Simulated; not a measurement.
Ca₂NCl: energy from the work of forces and stress

```xyz
4
Lattice="1.8289 1.0559 6.5754 -1.8289 1.0559 6.5754 0.0000 -2.1119 6.5754" Properties=species:S:1:pos:R:3 pbc="T T T"
Ca    0.0000    0.0000   15.2115
Ca    0.0000    0.0000    4.5148
N     0.0000    0.0000    9.8632
Cl    0.0000    0.0000    0.0000
```

These are results of an electronic-structure code, DFT PBEsol, scalar-relativistic, plane waves, PAW, not measurements.

Cutoff 420 eV; k points 9×9×9 on the computed 4-atom cell (Γ-centred); Gaussian smearing, width 0.02 eV; no spin polarisation.

At the start the stress (GPa, compression positive, xx yy zz yz xz xy) is -2.26 -2.26 -1.69 0.00 0.00 0.00 and the forces (eV/Å) are Ca1 (0.00, 0.00, 0.10); Ca2 (0.00, 0.00, -0.10); N3 (0.00, 0.00, 0.00); Cl4 (0.00, 0.00, 0.00). Each variant moves atoms by u and then strains the cell by ε, so an atom ends at (r + u)(1 + ε); shears are tensor components, each standing twice in ε. The starting volume is 76.19 Å³.

Variant 1: strain (xx yy zz yz xz xy, %) -2.21 -1.61 -1.83 -0.46 -0.24 1.00, moves (Å) Ca1 (0.020, 0.071, -0.042); Ca2 (-0.020, -0.071, 0.042). There the stress is 1.47 1.52 0.92 1.50 0.45 -1.14 GPa and the forces (eV/Å) are Ca1 (-0.13, -0.35, 0.45); Ca2 (0.13, 0.35, -0.45); N3 (0.00, 0.00, 0.00); Cl4 (0.00, 0.00, 0.00).

Variant 2: strain (xx yy zz yz xz xy, %) 1.25 1.84 4.55 -0.49 0.86 0.51, moves (Å) Ca1 (0.098, -0.057, 0.105); Ca2 (0.118, -0.068, -0.133); N3 (-0.009, 0.005, 0.271); Cl4 (-0.207, 0.120, -0.243). There the stress is 0.68 -1.19 -2.83 0.77 -1.33 -1.62 GPa and the forces (eV/Å) are Ca1 (0.03, -0.02, -0.22); Ca2 (-1.11, 0.64, 2.24); N3 (0.95, -0.55, -2.97); Cl4 (0.13, -0.07, 0.96).

Variant 3: strain (xx yy zz yz xz xy, %) -1.25 -1.25 -4.25 0.00 0.00 0.00, moves (Å) Ca1 (0.000, 0.000, -0.212); Ca2 (0.000, 0.000, 0.212). There the stress is 1.57 1.57 -2.68 0.00 0.00 0.00 GPa and the forces (eV/Å) are Ca1 (0.00, 0.00, 2.79); Ca2 (0.00, 0.00, -2.79); N3 (0.00, 0.00, 0.00); Cl4 (0.00, 0.00, 0.00).

Variant 4: strain (xx yy zz yz xz xy, %) -3.19 -3.19 -4.70 0.00 0.00 0.00, moves (Å) Ca1 (0.000, 0.000, -0.354); Ca2 (0.000, 0.000, 0.354). There the stress is 8.57 8.57 -4.84 0.00 0.00 0.00 GPa and the forces (eV/Å) are Ca1 (0.00, 0.00, 4.62); Ca2 (0.00, 0.00, -4.62); N3 (0.00, 0.00, 0.00); Cl4 (0.00, 0.00, 0.00).

Question: Estimate each change of free energy from forces and stresses by the trapezoid rule along the path (r + tu)(1 + tε), t from 0 to 1, and compare with the computed change.

Answer: The derivative of the energy along the path is −F·u(1 + tε) for the atoms and −V σ(1 + tε)⁻¹ : ε for the cell, with F, σ and V taken at t (σ positive in compression; 1 eV/Å³ = 160.2 GPa). Averaging t = 0 and t = 1 gives, in meV per atom:
```tsv
variant	work on atoms	work on cell	sum	computed
1	12.4	-0.5	11.9	11.2
2	201.2	20.3	221.5	218.7
3	147.0	-12.0	135.0	135.0
4	398.1	4.1	402.2	407.9
```

The rule is exact for a quadratic energy surface and overshoots a term ct³ by c/2, so the difference between the last two columns measures the net anharmonic part along the path (terms of opposite sign can cancel, and the finite basis adds a little): 0 to 6 % here.

An odd mesh misses points on the zone edge, so a gap read on it can be too wide. Some of these cells have no gap on the mesh, and for them the smearing is narrow.

Run times: 5 timed runs behind this (PBEsol single point; inputs of 4 atoms) took 14 s to 1.7 min of wall time each (median 18 s), on one thread (processor not recorded). The program was a development build.
